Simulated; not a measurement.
# La2Cu2SeSO2 (P4mm): the equilibrium volume

Aim: the volume at which the pressure of La2Cu2SeSO2 (P4mm) vanishes.

Method: DFT PBE+U (U_eff = 4 eV on Cu 3d), scalar-relativistic, plane waves, PAW.

2 further runs of the same task are left out: 2 set aside as unsound or not needed.

## Step 1: The starting structure

It takes space group P4mm (No. 99, tetragonal). Conventional cell: a = 4.049 Å, b = 4.049 Å, c = 8.742 Å, α = 90.00°, β = 90.00°, γ = 90.00°. Cu (site symmetry 2mm) has 2 S at 2.43 Å and 2 Se at 2.55 Å as nearest neighbours. La (site symmetry 4mm) has 4 O at 2.38 Å as nearest neighbours. O (site symmetry 2mm) is surrounded by 4 La at 2.38 Å. S (site symmetry 4mm) is surrounded by 4 Cu at 2.43 Å. Se (site symmetry 4mm) has 4 Cu at 2.55 Å as nearest neighbours.

As a file:

```cif
data_structure
_symmetry_space_group_name_H-M 'P 1'
_symmetry_Int_Tables_number 1
_cell_length_a 4.0494
_cell_length_b 4.0494
_cell_length_c 8.7422
_cell_angle_alpha 90.000
_cell_angle_beta 90.000
_cell_angle_gamma 90.000
_cell_volume 143.35
loop_
_atom_site_label
_atom_site_type_symbol
_atom_site_fract_x
_atom_site_fract_y
_atom_site_fract_z
_atom_site_occupancy
Cu1 Cu 0.00000 0.50000 0.49163 1
Cu2 Cu 0.50000 0.00000 0.49163 1
La1 La 0.50000 0.50000 0.85885 1
La2 La 0.00000 0.00000 0.14590 1
O1 O 0.00000 0.50000 0.00259 1
O2 O 0.50000 0.00000 0.00259 1
S1 S 0.50000 0.50000 0.33867 1
Se1 Se 0.00000 0.00000 0.66815 1
```

## Step 2: The first run (PBE+U, 4×4×2 mesh)

input.yaml

```yaml
crystal:
  lattice:
    - [4.04942325, 0.0, 0.0]
    - [0.0, 4.04942325, 0.0]
    - [0.0, 0.0, 8.74222096]
  atoms:
    - { symbol: Cu, position: [0.0, 0.5, 0.491626] }
    - { symbol: Cu, position: [0.5, 0.0, 0.491626] }
    - { symbol: La, position: [0.5, 0.5, 0.858847] }
    - { symbol: La, position: [0.0, 0.0, 0.145897] }
    - { symbol: O, position: [0.0, 0.5, 0.002592] }
    - { symbol: O, position: [0.5, 0.0, 0.002592] }
    - { symbol: S, position: [0.5, 0.5, 0.338667] }
    - { symbol: Se, position: [0.0, 0.0, 0.668151] }
basis:
  ecutwfc: 420
kpoints:
  mp_grid: { grid: [4, 4, 2] }
hamiltonian:
  xc: pbe
  hubbard: { sites: [{ species: Cu, l: d, u_eff: 4.0 }] }
scf:
  occupations: { method: gaussian, width: 0.1 }
output:
  forces: true
  stress: true
  eigenvalues: true
```

Command:

```bash
$ dft run input.yaml --threads 8 --pin off --max-ram 14336MiB --backend cpu --events-out ev --progress --plain --runs-dir out
```

Output, shortened:

```text
Warning: RAYON_NUM_THREADS=8 ignored (pool sized by the plan → 8); use --threads N
Cu: projections on atomic orbitals take those of the free atom [Ne] 3s2 3p6 3d10 4s1, of charge +0.00 (hamiltonian.pseudopotentials.projection_atoms); the dataset's partial waves leave at most 2.0e-6 of an orbital's norm unspanned inside its sphere
La: projections on atomic orbitals take those of the free atom [Kr 4d10] 4f0 5s2 5p6 5d1 6s2, of charge +0.00 (hamiltonian.pseudopotentials.projection_atoms); the dataset's partial waves leave at most 1.9e-5 of an orbital's norm unspanned inside its sphere
O: projections on atomic orbitals take those of the free atom [He] 2s2 2p4, of charge +0.00 (hamiltonian.pseudopotentials.projection_atoms); the dataset's partial waves leave at most 1.9e-8 of an orbital's norm unspanned inside its sphere
S: projections on atomic orbitals take those of the free atom [Ne] 3s2 3p4, of charge +0.00 (hamiltonian.pseudopotentials.projection_atoms); the dataset's partial waves leave at most 1.6e-7 of an orbital's norm unspanned inside its sphere
Se: projections on atomic orbitals take those of the free atom [Ar] 3d10 4s2 4p4, of charge +0.00 (hamiltonian.pseudopotentials.projection_atoms); the dataset's partial waves leave at most 2.3e-6 of an orbital's norm unspanned inside its sphere
[...]
Pseudopotentials: kind: paw
Pseudopotential: Cu, paw, valence charge 19, recommended cutoff 420 eV (normal), Cu.paw
[...]
Functional definition: PBE
[...]
Crystal: 8 atoms, lattice volume = 143.353 Å³
Basis set: ecut = 420 eV, 2781 PW (Γ), exchange–correlation on 60×60×120 points (8 copies of the dense FFT grid, shifted against one another)
Bands: 57, of which v1, the nominal top of the filled ones, is band 47 counted from 1 (46 counted from 0)
Symmetry: 8 space group operations
Space group: P4mm (ITA 99), of the structure as read, at distance tolerance 5.2e-5 Å
k-points: 12 of 32
[...]
SCF iter   1: F=—  HF=-33268.182401 eV  |F-HF|=—  |Δ(HF+E_count)|=         —  Δρ=5.32e-2  dr2=5.26e0  ethr=3.10e-3  ⟨swp⟩=5.8  Hψ=2213  notcnv=0
[...]
SCF iter  12: F=-33267.165489 eV  HF=-33267.165489 eV  |F-HF|=1.88e-9  |Δ(HF+E_count)|=   1.71e-9  Δρ=2.93e-6  dr2=1.15e-8  ethr=1.06e-10  ⟨swp⟩=13.5  Hψ=3598  notcnv=0
[...]
SCF converged after 12 iterations
Free energy (F): -33267.165489 eV
[...]
E sigma→0 (E₀):  -33267.165489 eV
Fermi energy:    12.023358 eV
[...]
--- Forces (eV/Å), atoms counted from 1 ---
  atom   1  Cu     0.00000000     0.00000000    -0.03493704
  atom   2  Cu     0.00000000     0.00000000    -0.03493704
  atom   3  La     0.00000000     0.00000000     0.16388521
  atom   4  La    -0.00000000     0.00000000    -0.15444799
  atom   5  O     -0.00000000     0.00000000     0.09229753
  atom   6  O     -0.00000000     0.00000000     0.09229753
  atom   7  S      0.00000000     0.00000000    -0.18453377
  atom   8  Se    -0.00000000     0.00000000     0.06035752
[...]
--- Stress (GPa, compression-positive) ---
       -0.297459       0.000000      -0.000000
        0.000000      -0.297459       0.000000
       -0.000000       0.000000       0.128051
  P = ⅓ Tr σ = -0.1556 GPa (-1.556 kbar)
--- Band table (eV; the first three rows and the last of 12) ---
[...]
Occupation matrices written to <dir>
```

It took 7.7 s on 8 threads of Intel Xeon at 2.50GHz (Skylake/Cascade Lake), shared host; peak memory 0.86 GiB.

Result: volume 17.919 Å³/atom, pressure -0.16 GPa, gap on the mesh 1.97 eV.

## Step 3: Full relaxation

input.yaml, as its differences from that of step 2:

```diff
@@ -17,3 +17,3 @@
 kpoints:
-  mp_grid: { grid: [4, 4, 2] }
+  mp_grid: { grid: [6, 6, 4] }
 hamiltonian:
@@ -22,3 +22,3 @@
 scf:
-  occupations: { method: gaussian, width: 0.1 }
+  occupations: { method: gaussian, width: 0.02 }
 output:
@@ -27 +27,10 @@
   eigenvalues: true
+  write_density: true
+  write_potential: true
+  elf: true
+  volumetric_format: npy
+relax:
+  adjacent_minimum: "off"
+  f_tol: 0.005
+  max_steps: 80
+  cell: { stress_tol: 0.05 }
```

Command:

```bash
$ dft run input.yaml --threads 8 --pin off --max-ram 14336MiB --backend cpu --events-out ev --progress --plain --runs-dir out
```

Output:

```text
Warning: RAYON_NUM_THREADS=8 ignored (pool sized by the plan → 8); use --threads N
Cu: projections on atomic orbitals take those of the free atom [Ne] 3s2 3p6 3d10 4s1, of charge +0.00 (hamiltonian.pseudopotentials.projection_atoms); the dataset's partial waves leave at most 2.0e-6 of an orbital's norm unspanned inside its sphere
La: projections on atomic orbitals take those of the free atom [Kr 4d10] 4f0 5s2 5p6 5d1 6s2, of charge +0.00 (hamiltonian.pseudopotentials.projection_atoms); the dataset's partial waves leave at most 1.9e-5 of an orbital's norm unspanned inside its sphere
O: projections on atomic orbitals take those of the free atom [He] 2s2 2p4, of charge +0.00 (hamiltonian.pseudopotentials.projection_atoms); the dataset's partial waves leave at most 1.9e-8 of an orbital's norm unspanned inside its sphere
S: projections on atomic orbitals take those of the free atom [Ne] 3s2 3p4, of charge +0.00 (hamiltonian.pseudopotentials.projection_atoms); the dataset's partial waves leave at most 1.6e-7 of an orbital's norm unspanned inside its sphere
Se: projections on atomic orbitals take those of the free atom [Ar] 3d10 4s2 4p4, of charge +0.00 (hamiltonian.pseudopotentials.projection_atoms); the dataset's partial waves leave at most 2.3e-6 of an orbital's norm unspanned inside its sphere
Engine: dft, x86_64-unknown-linux-gnu
[... 2 set-up lines as earlier in the session ...]
Pseudopotential: La, paw, valence charge 11, recommended cutoff 420 eV (normal), La.paw
Pseudopotential: O, paw, valence charge 6, recommended cutoff 420 eV (normal), O.paw
Pseudopotential: S, paw, valence charge 6, recommended cutoff 420 eV (normal), S.paw
Pseudopotential: Se, paw, valence charge 16, recommended cutoff 420 eV (normal), Se.paw
[... 1 set-up line as earlier in the session ...]
  parameter kappa = 0.804
  parameter beta = 0.06672455060314922
  exchange = pbe_x(kappa = kappa, mu = beta*pi^2/3)
  correlation = pbe_c(beta = beta)
Crystal: 8 atoms, lattice volume = 143.353 Å³
Basis set: ecut = 420 eV, 2781 PW (Γ), exchange–correlation on 60×60×120 points (8 copies of the dense FFT grid, shifted against one another)
Bands: 57, of which v1, the nominal top of the filled ones, is band 47 counted from 1 (46 counted from 0)
[... 2 set-up lines as earlier in the session ...]
k-points: 30 of 144 (time reversal used)
Non-local potential: Cu, projectors of the file, l = 0: 3, l = 1: 2, l = 2: 3, l = 3: 1
Non-local potential: La, projectors of the file, l = 0: 3, l = 1: 2, l = 2: 2, l = 3: 3
Non-local potential: O, projectors of the file, l = 0: 2, l = 1: 2, l = 2: 1
Non-local potential: S, projectors of the file, l = 0: 2, l = 1: 2, l = 2: 2
Non-local potential: Se, projectors of the file, l = 0: 2, l = 1: 2, l = 2: 3, l = 3: 1
PAW form: soft (Blöchl's): semilocal exchange-correlation on the pseudo side does not see the compensation charge
PAW one-centre angular grid: Cu, 590 points (default); XC on 64 Gauss nodes
PAW one-centre angular grid: La, 590 points (default); XC on 64 Gauss nodes
PAW one-centre angular grid: O, 110 points (default); XC on 64 Gauss nodes
PAW one-centre angular grid: S, 110 points (default); XC on 64 Gauss nodes
PAW one-centre angular grid: Se, 590 points (default); XC on 64 Gauss nodes
Initial density: superposition of atomic densities (chi_scale 0.1, normalization cell, long waves of neutral atoms under a Hubbard term (reshape's long-wave potential 0.42 eV rms, cloud 3.27 Å wide))
Initial wavefunctions: pseudopotential atomic-orbital guess
Functional: x = pbe(κ = 0.804, μ = 0.2195149727645171), c = pbe(β = 0.06672455060314922)
SCF iter   1: F=—  HF=-33268.215983 eV  |F-HF|=—  |Δ(HF+E_count)|=         —  Δρ=5.32e-2  dr2=5.28e0  ethr=3.10e-3  ⟨swp⟩=6.2  Hψ=5874  notcnv=0
preconditioner: auto → Resta (q_TF=auto, 2.543 Å⁻¹)  ε∞=8.9  [insulator: Δε(μ)=0.827 eV  Ē_g=8.829 eV  σ=0.020 eV  W_gap=1.00  n_scr=38 (ndim 8)  ℏωp=24.8 eV  f_vac=0.000  D(μ)=0.00/eV (n_scr^D=0)  ε∞_Penn≈8.9]
SCF iter   2: F=—  HF=-33267.356977 eV  |F-HF|=—  |Δ(HF+E_count)|=   8.59e-1  Δρ=2.21e-2  dr2=9.15e-1  ethr=3.10e-3  ⟨swp⟩=4.5  Hψ=3415  notcnv=0  defer=124
SCF iter   3: F=—  HF=-33267.223077 eV  |F-HF|=—  |Δ(HF+E_count)|=   1.34e-1  Δρ=1.43e-2  dr2=2.97e-1  ethr=9.73e-4  ⟨swp⟩=3.3  Hψ=2865  notcnv=0  defer=124
SCF iter   4: F=—  HF=-33267.209491 eV  |F-HF|=—  |Δ(HF+E_count)|=   1.36e-2  Δρ=1.03e-2  dr2=1.02e-1  ethr=3.16e-4  ⟨swp⟩=4.2  Hψ=3036  notcnv=0  defer=151
SCF iter   5: F=—  HF=-33267.188788 eV  |F-HF|=—  |Δ(HF+E_count)|=   2.07e-2  Δρ=3.50e-3  dr2=1.63e-2  ethr=1.08e-4  ⟨swp⟩=2.9  Hψ=3211  notcnv=0  defer=151
SCF iter   6: F=—  HF=-33267.190158 eV  |F-HF|=—  |Δ(HF+E_count)|=   1.37e-3  Δρ=1.15e-3  dr2=2.90e-3  ethr=1.73e-5  ⟨swp⟩=2.2  Hψ=2745  notcnv=0  defer=151
SCF iter   7: F=—  HF=-33267.191254 eV  |F-HF|=—  |Δ(HF+E_count)|=   1.10e-3  Δρ=3.34e-4  dr2=2.56e-4  ethr=3.08e-6  ⟨swp⟩=2.0  Hψ=2432  notcnv=0  defer=151
SCF iter   8: F=—  HF=-33267.191355 eV  |F-HF|=—  |Δ(HF+E_count)|=   1.01e-4  Δρ=1.47e-4  dr2=3.46e-5  ethr=2.72e-7  ⟨swp⟩=2.0  Hψ=2967  notcnv=0  defer=151
SCF iter   9: F=—  HF=-33267.191357 eV  |F-HF|=—  |Δ(HF+E_count)|=   1.80e-6  Δρ=9.83e-5  dr2=1.14e-5  ethr=3.68e-8  ⟨swp⟩=2.0  Hψ=2744  notcnv=0  defer=151
SCF iter  10: F=—  HF=-33267.191356 eV  |F-HF|=—  |Δ(HF+E_count)|=   2.99e-7  Δρ=2.20e-5  dr2=7.80e-7  ethr=1.21e-8  ⟨swp⟩=2.0  Hψ=2729  notcnv=0  defer=151
SCF iter  11: F=—  HF=-33267.191357 eV  |F-HF|=—  |Δ(HF+E_count)|=   2.14e-7  Δρ=1.03e-5  dr2=1.83e-7  ethr=8.29e-10  ⟨swp⟩=2.0  Hψ=2426  notcnv=0  defer=151
SCF iter  12: F=-33267.191356 eV  HF=-33267.191357 eV  |F-HF|=4.28e-9  |Δ(HF+E_count)|=   3.19e-9  Δρ=3.33e-6  dr2=1.41e-8  ethr=1.06e-10  ⟨swp⟩=17.6  Hψ=14647  notcnv=0
SCF 1 converged in 12 iterations: F = -33267.191356 eV  dr2 = 1.41e-8
relax step   1: F+E_penalty+E_count = -33267.19135650 eV  Δ(F+E_penalty+E_count) = +0.000e0 eV  max|allowed force component| = 1.862e-1 eV/Å  Δτ_max = 0.0000 Å  P = -0.179 GPa  Ω = 143.353 Å³  (12 SCF iters, dr2 threshold 1.00e-7 eV, accepted)
[... from here on, the SCF cycles and remarks between the steps are left out ...]
relax step   2: F+E_penalty+E_count = -33266.98605423 eV  Δ(F+E_penalty+E_count) = +2.053e-1 eV  max|allowed force component| = 7.301e-1 eV/Å  Δτ_max = 0.1941 Å  P = +0.985 GPa  Ω = 144.133 Å³  energy of the carried Pulay correction = -9.168e-4 eV  (9 SCF iters, dr2 threshold 8.00e-7 eV, rejected (line search))
relax step   3: F+E_penalty+E_count = -33267.19769694 eV  Δ(F+E_penalty+E_count) = -6.340e-3 eV  max|allowed force component| = 1.123e-1 eV/Å  Δτ_max = 0.0312 Å  P = -0.119 GPa  Ω = 143.687 Å³  energy of the carried Pulay correction = -3.921e-4 eV  (12 SCF iters, accepted)
relax step   4: F+E_penalty+E_count = -33267.19614447 eV  Δ(F+E_penalty+E_count) = +1.552e-3 eV  max|allowed force component| = 1.340e-1 eV/Å  Δτ_max = 0.0318 Å  P = -0.446 GPa  Ω = 144.295 Å³  energy of the carried Pulay correction = -1.106e-3 eV  (6 SCF iters, dr2 threshold 7.88e-7 eV, rejected (line search))
relax step   5: F+E_penalty+E_count = -33267.19965249 eV  Δ(F+E_penalty+E_count) = -1.956e-3 eV  max|allowed force component| = 1.314e-2 eV/Å  Δτ_max = 0.0150 Å  P = -0.143 GPa  Ω = 143.725 Å³  energy of the carried Pulay correction = -4.369e-4 eV  (11 SCF iters, accepted)
relax step   6: F+E_penalty+E_count = -33267.19991100 eV  Δ(F+E_penalty+E_count) = -2.585e-4 eV  max|allowed force component| = 7.036e-3 eV/Å  Δτ_max = 0.0005 Å  P = -0.069 GPa  Ω = 143.635 Å³  energy of the carried Pulay correction = -3.312e-4 eV  (5 SCF iters, dr2 threshold 9.68e-8 eV, accepted)
relax step   7: F+E_penalty+E_count = -33267.20006100 eV  Δ(F+E_penalty+E_count) = -1.500e-4 eV  max|allowed force component| = 8.354e-3 eV/Å  Δτ_max = 0.0009 Å  P = +0.007 GPa  Ω = 143.531 Å³  energy of the carried Pulay correction = -2.091e-4 eV  (5 SCF iters, dr2 threshold 1.98e-8 eV, accepted)
relax step   8: F+E_penalty+E_count = -33267.20005302 eV  Δ(F+E_penalty+E_count) = +7.980e-6 eV  max|allowed force component| = 2.637e-4 eV/Å  Δτ_max = 0.0007 Å  P = -0.000 GPa  Ω = 143.545 Å³  energy of the carried Pulay correction = -2.256e-4 eV  (6 SCF iters, dr2 threshold 4.36e-9 eV, accepted)
relax step   9: F+E_penalty+E_count = -33267.20038383 eV  Δ(F+E_penalty+E_count) = -3.308e-4 eV  max|allowed force component| = 3.668e-4 eV/Å  Δτ_max = 0.0000 Å  P = +0.002 GPa  Ω = 143.545 Å³  stress off target by 1.67e-2 GPa  SCF on the basis re-selected at this cell (its energy is not comparable with the rows above)  (7 SCF iters)
basis re-selected at this cell: Δ(F+E_penalty+E_count) = -3.308e-4 eV, ΔP = +0.002 GPa vs the last step (what re-selecting the basis moved, of the pressure what is left beyond the Pulay correction that the steps carried, after the strain that the cell walked since its last selection, with what the two solves' SCF thresholds leave and, on support functions, any second-order correction that the steps lacked; it is no measure of the basis error at this ecutwfc). The dense FFT grid was sized anew with the basis: this SCF ran on 27×27×60 points, the steps before it on 30×30×60, so part of this shift can come from that change (see relax.cell in the input reference). This SCF's stress stands 1.67e-2 GPa from its target on what of the cell is left free (relax.cell.stress_tol is 5.00e-2 GPa) and its largest allowed force component is 3.67e-4 eV/Å (relax.f_tol is 5.00e-3 eV/Å): within both
SCF converged after 7 iterations
Free energy (F): -33267.200384 eV
Harris-Foulkes:  -33267.200384 eV  (|F-HF|=0.00e0)
Internal energy: -33267.200384 eV  (E = F + TS)
E sigma→0 (E₀):  -33267.200384 eV
Fermi energy:    12.009621 eV
--- Per-component energies (eV) ---
  E_band       = -1257.184145
  E_kinetic    = 1564.960324
  E_local      = -16821.013749  (includes V_loc(G=0)·N_el)
  E_nonlocal   = 529.417172
  E_hartree    = 7671.917321
  E_xc         = -806.593402
  E_vxc        = -900.115213  (∫ρ·V_xc dr)
  E_hubbard    = 0.489488  (on-site DFT+U / exact-exchange correction)
  E_vhub       = -38.524903  (the Hubbard potential's part of the band-sum identity)
  E_paw        = -17012.605045  (= ΣΔE_a)
  E_vpaw       = -935.747491  (= ΣTr[D̂ρ^β])
  E_aug_tail   = 0.004796  (compensation charges beyond the density's cutoff)
  E_ewald      = -8393.777288
  E_smearing   = -0.000000  (= −TS)
  E_closure    = -0.000000  (closes the sum)
  Σ components = -33267.200384   (vs F -33267.200384, Δ=0.00e0)
--- Forces (eV/Å), atoms counted from 1 ---
  atom   1  Cu    -0.00000000    -0.00000000     0.00011471
  atom   2  Cu     0.00000000     0.00000000     0.00011471
  atom   3  La     0.00000000     0.00000000     0.00022923
  atom   4  La     0.00000000     0.00000000    -0.00036691
  atom   5  O     -0.00000000    -0.00000000     0.00003458
  atom   6  O      0.00000000     0.00000000     0.00003458
  atom   7  S      0.00000000    -0.00000000    -0.00010197
  atom   8  Se    -0.00000000     0.00000000    -0.00006022
  max |Σ_I F_I| component: 1.29e-6 eV/Å
--- Stress (GPa, compression-positive) ---
       -0.004975      -0.000000       0.000000
       -0.000000      -0.004975       0.000000
        0.000000       0.000000       0.016650
  P = ⅓ Tr σ = 0.0022 GPa (0.022 kbar)
--- Band table (eV; the first three rows and the last of 30) ---
  k-point 0: bands = ["-99.7288", "-99.7270", "-57.1524", "-57.1524", "-57.1499", "-57.1473", "-57.1287", "-57.1287", "-36.0394", "-36.0390", "-36.0390", "-36.0258", "-36.0252", "-20.5942", "-20.3864", "-7.7051", "-6.3118", "-4.4156", "-4.4156", "-4.1586", "-3.9675", "-3.9675", "-2.9902", "-1.6284", "-1.3416", "5.9291", "6.1099", "6.6066", "6.6066", "7.0401", "7.1851", "7.1885", "7.1885", "7.2175", "7.6722", "7.6722", "8.0386", "8.3943", "8.4426", "8.6554", "8.6554", "8.7778", "9.1920", "9.1920", "10.6252", "11.0093", "11.0093", "13.0098", "13.0188", "13.5946", "13.6026", "14.1747", "14.3351", "14.3351", "14.4119", "14.4119", "14.4144"]
[... 3 lines left out ...]
Occupation matrices written to <dir>
--- Relaxed structure (8 steps of the walk, 6 accepted, 1 SCFs on fresh bases) ---
  F+E_penalty+E_count = -33267.20038383 eV   max|allowed force component| = 3.668e-4 eV/Å   (the final SCF, on the basis selected at the relaxed cell)
  cell:  # Å, volume = 143.5450 Å³
    - [4.038566788566691, -9.313458147680784e-35, 2.5332606161691735e-33]
    - [-7.450766518144628e-35, 4.038566788566691, 0.0]
    - [5.469006989036441e-33, 0.0, 8.801031294540724]
  atoms:
    - { symbol: Cu, position: [-2.192246349504197e-34, 0.5, 0.48924441955925135] }
    - { symbol: Cu, position: [0.5, -1.5278854225900082e-68, 0.48924441955925135] }
    - { symbol: La, position: [0.5, 0.5, 0.8626629717184355] }
    - { symbol: La, position: [-1.7092090182575106e-35, 0.0, 0.14683026088124956] }
    - { symbol: O, position: [2.326010533541739e-34, 0.5, 0.004964447483742342] }
    - { symbol: O, position: [0.5, -1.550371683024369e-70, 0.004964447483742342] }
    - { symbol: S, position: [0.5, 0.5, 0.3347001352036869] }
    - { symbol: Se, position: [-1.2410343741261051e-34, 0.0, 0.6673868981106411] }
```

It took 1.7 min on 8 threads of Intel Xeon at 2.50GHz (Skylake/Cascade Lake), shared host; peak memory 1.1 GiB.

How the relaxation went:

```tsv
step	energy from step 1 (meV/atom)	largest force component (eV/Å)	pressure (GPa)	volume (Å³/atom)
1	0.0	0.186	-0.18	17.919
2	25.7	0.730	0.98	18.017
3	-0.8	0.112	-0.12	17.961
4	-0.6	0.134	-0.45	18.037
5	-1.0	0.013	-0.14	17.966
6	-1.1	0.007	-0.07	17.954
7	-1.1	0.008	0.01	17.941
8	-1.1	0.000	0.00	17.943
9	-1.1	0.000	0.00	17.943
```

Step 1 is the start. Steps 2, 4 were tried and not accepted. Step 9 repeats the geometry before it on a plane-wave basis chosen anew for the final cell, which leaves the energy as it was. The run keeps the 8 symmetry operations that it found, so it can't reach a distortion that breaks them.

Read off: volume 17.943 Å³/atom, pressure 0.00 GPa, gap on the mesh 2.00 eV.

## Step 4: Summary of results

```
         quantity                                                                      value
           volume                                                             17.943 Å³/atom
         pressure                                                                   0.00 GPa
conventional cell  a = 4.039 Å, b = 4.039 Å, c = 8.801 Å, α = 90.00°, β = 90.00°, γ = 90.00°
  gap on the mesh                                                                    2.00 eV
```

The volume stayed near 17.94 Å³/atom, where the pressure is zero within 0.01 GPa.
